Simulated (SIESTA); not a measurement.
Runs of SIESTA 5.4.2 on SiO2. The structure is trigonal, space group P3_221 (No. 154). Conventional cell: a = 4.917 Å, b = 4.917 Å, c = 5.432 Å, α = 90.00°, β = 90.00°, γ = 120.00°. Si (site symmetry 2) is surrounded by 4 O at 1.61 to 1.62 Å. O (site symmetry 1) has 2 Si at 1.61 to 1.62 Å as nearest neighbours. The cell comes from a database or a generator and needn't be the stable form of this composition.

```csv
level,potentials or basis,gap on the mesh (eV),pressure (GPa),largest force (eV/Å)
PW91,"PseudoDojo 0.4 standard (PBE files), DZP (energy shift 0.003 Ry)",6.05,7.6,0.64
LDA,"PseudoDojo 0.4 standard (LDA files), DZP (energy shift 0.003 Ry)",5.88,-0.8,0.24
revPBE,"PseudoDojo 0.4 standard (PBE files), DZP (energy shift 0.003 Ry)",6.20,8.9,0.66
PBEsol,"PseudoDojo 0.4 standard (PBEsol files), DZP (energy shift 0.003 Ry)",(c),4.5,(a)
BLYP,"PseudoDojo 0.4 standard (PBE files), DZP (energy shift 0.003 Ry)",6.12,10.5,0.71
AM05,"PseudoDojo 0.4 standard (PBEsol files), DZP (energy shift 0.003 Ry)",6.05,5.1,(d)
WC,"PseudoDojo 0.4 standard (PBEsol files), DZP (energy shift 0.003 Ry)",5.98,4.7,0.53
RPBE,"PseudoDojo 0.4 standard (PBE files), DZP (energy shift 0.003 Ry)",(b),9.2,0.66
```

Alike in all rows: task band structure; no spin polarisation; cell as given; k mesh 6 × 6 × 5; smearing fermi-dirac 0.05 eV; grid cutoff 800 Ry; energy shift 0.003 Ry.

Q: Fill in the values left out.

A: (a) 0.54; (b) 6.22; (c) 5.93; (d) 0.51.

Caveats: the basis of atomic orbitals isn't converged, which shifts pressures, moduli and gaps; the potentials were made for another functional, which shifts forces and pressure (some runs).

Runs at the PBE level aren't shown here.

Time and hardware: 8 timed runs behind this (inputs of 9 atoms) took 1.9 to 2 min of wall time each (median 2 min), on one thread of AMD EPYC 7R43 (Zen 3). Of these: WC band structure, 1.9 min; PBEsol band structure, 1.9 min; LDA band structure, 1.9 min; AM05 band structure, 2 min; BLYP band structure, 2 min; PW91 band structure, 2 min. This isn't a like-for-like benchmark. The hosts were shared, so the times are rough.
